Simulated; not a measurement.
SiO2:

```
Si O
1.0
     8.27706    0.00000    0.00000
     0.00000    4.40434    2.48102
     0.00000   -4.40434    2.48102
Si O
4 8
Cartesian
  0.5187 1.4465 2.4589
  4.6573 -1.4465 2.4589
  3.6198 1.4465 2.4589
  7.7583 -1.4465 2.4589
  7.9185 1.9088 3.7283
  4.1385 0.0000 1.9679
  0.3586 -1.9088 3.7283
  6.2078 -1.3758 2.8908
  3.7800 -1.9088 3.7283
  2.0693 1.3758 2.8908
  4.4971 1.9088 3.7283
  0.0000 0.0000 1.9679
```

The cell comes from a database or a generator and needn't be the stable form of this composition.

Base run:

```yaml
Program: an electronic-structure code
Functional: r2SCAN
Potentials_or_basis: built-in PAW
Cutoff: "500 eV (not typed: the program's choice for these potentials)"
k_mesh: 4 × 6 × 6
Occupations: fermi-dirac, width 0.05 eV
Spin: no spin polarisation
```

Its results: band gap on the k mesh 6.42 eV, direct; pressure 0.1 GPa; largest force 0.019 eV/Å.

The run is repeated on the same cell with these changes: functional from r2SCAN to LDA; cutoff from 500 eV (not typed: the program's choice for these potentials) to 420 eV (not typed: the program's choice for these potentials). What comes out?

Band gap on the k mesh 5.58 eV, direct; pressure -1.5 GPa; largest force 0.104 eV/Å.

r2SCAN gives the wider gap, since meta-GGAs in the generalised Kohn-Sham scheme recover part of the derivative discontinuity.

Caveats: the PAW data sets come from PBE, with cores solved anew for the run's functional, which leaves a small shift of forces and pressure.

Wall times with 12 atoms in the input: r2SCAN band structure, 60 s; LDA band structure, 64 s. They ran on 4 threads of Arm Neoverse V1. Launch command: `dft run input.yaml --threads 4 --pin off --max-ram 11264MiB --backend cpu --events-out ev --progress --plain --runs-dir out`. Each time covers all that its run computed. The hosts were shared with other jobs. The program was a development build.
